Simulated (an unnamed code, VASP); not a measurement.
## SnS2 (Berndtite-2T): VASP beside the unnamed code

Contents of INCAR:

```
  ALGO = Normal
  EDIFF = 1E-6
  ENCUT = 520
  GGA = PE
  ISIF = 2
  ISMEAR = 0
  LASPH = T
  LCHARG = F
  LREAL = F
  LWAVE = F
  NBANDS = 20
  NELM = 60
  PREC = Accurate
  SIGMA = 0.014
```

KPOINTS

```
k-points
0
Gamma
  8 8 5
```

Contents of POSCAR:

```
SnS2
1.0
    3.6390000000      0.0000000000      0.0000000000
   -1.8195000000      3.1514664444      0.0000000000
    0.0000000000      0.0000000000      5.8680000000
Sn S
1 2
Direct
    0.0000000000      0.0000000000      0.0000000000
    0.6666666667      0.3333333333      0.7500000000
    0.3333333333      0.6666666667      0.2500000000
```

input.yaml

```yaml
crystal:
  lattice:
    - [3.639, 0.0, 0.0]
    - [-1.8195, 3.1514664444, 0.0]
    - [0.0, 0.0, 5.868]
  atoms:
    - { symbol: Sn, position: [0.0, 0.0, 0.0] }
    - { symbol: S, position: [0.6666666667, 0.3333333333, 0.75] }
    - { symbol: S, position: [0.3333333333, 0.6666666667, 0.25] }
hamiltonian:
  xc: pbe
  pseudopotentials: { kind: paw }
kpoints:
  mp_grid: { grid: [8, 8, 5] }
scf:
  occupations: { method: gaussian, width: 0.014 }
output:
  forces: true
  stress: true
  eigenvalues: true
  write_density: true
  write_potential: true
  elf: true
  volumetric_format: npy
```

Alike in both runs: task single point; functional PBE; k mesh 8 × 8 × 5; occupations gaussian, width 0.014 eV; no spin polarisation.

|  | VASP | unnamed code |
| --- | --- | --- |
| version | VASP 6.6.1 | unnamed code |
| potentials or method | VASP PAW PBE potentials, release 64 (Sn_d, S) | unnamed-code PAW |
| plane-wave cutoff (eV) | 520 | 420 |
| valence electrons in the cell | 26 | 26 |

|  | VASP | unnamed code | unnamed code less VASP |
| --- | --- | --- | --- |
| gap on the k mesh at the Fermi level (eV) | 1.48 | 1.46 | -0.013 |
| least direct gap on the mesh (eV) | 1.95 | 1.95 | 0.000 |
| pressure (GPa) | 4.2 | 4.3 | +0.11 |
| largest component of the traceless stress (GPa) | 0.23 | 0.26 | +0.028 |
| rms of the force components (eV/Å) | 0.113 | 0.117 | +0.0037 |

Atom by atom the forces differ by 0.004 eV/Å (rms over components). With one functional, cell and mesh, what is left measures potentials, basis and numerics.

Caveats: spin-orbit coupling is left out, which moves the levels of the heavy elements; this functional lacks dispersion, which binds the layers, so the pressure and a relaxed spacing across them are unreliable; an odd mesh through Γ misses points on the zone boundary, where band edges often lie (VASP); odd divisions of the mesh miss points on the zone boundary, where band edges often lie, so the gap on the mesh can be too wide (unnamed code).

Cost of the runs:

|  | VASP | unnamed code |
| --- | --- | --- |
| wall time | not given | 4.5 s |
| run on | 1 core | 2 threads |
| processor | Intel Xeon Platinum 8259CL (Skylake/Cascade Lake) | Intel Xeon at 2.5 GHz (Skylake/Cascade Lake) |
| launch command | `mpirun -np 1 vasp_std > vasp.out` | `dft run input.yaml --threads 2 --pin off --max-ram 5632MiB --backend cpu --events-out ev --progress --plain --runs-dir out` |

Each time is that of a single run on a host shared with other jobs, which can slow it. A time includes anything else that the run computed. The unnamed code was a development build. These times show the scale of the cost.
